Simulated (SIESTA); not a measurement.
Crystal: TePd.

```
Te Pd
1.0
     4.15210    0.00000    0.00000
    -2.07605    3.59582    0.00000
     0.00000    0.00000    5.67190
Te Pd
2 2
Direct
  0.66667 0.33333 0.75000
  0.33333 0.66667 0.25000
  0.00000 0.00000 0.50000
  0.00000 0.00000 0.00000
```

Program: SIESTA 5.4.2. Alike in all runs: task band structure; level PBEsol; no spin polarisation; cell as given; k mesh 7 × 7 × 5; smearing fermi-dirac 0.05 eV; grid cutoff 800 Ry; energy shift 0.003 Ry. Hardware: 1 thread of Arm Neoverse V2, with other jobs on the host.

Question: Order these runs on this cell by their wall time, lowest first.
A. potentials or basis PseudoDojo 0.4 standard (PBEsol files), TZDP (energy shift 0.003 Ry; two zetas on semicore shells)
B. potentials or basis PseudoDojo 0.4 standard (PBEsol files), DZP (energy shift 0.003 Ry; two zetas on semicore shells)
C. potentials or basis PseudoDojo 0.4 standard (PBEsol files), SZ (energy shift 0.003 Ry)

Answer: C (21 s), B (79 s), A (160 s).

Caveats: the basis has no polarisation orbitals (some runs).
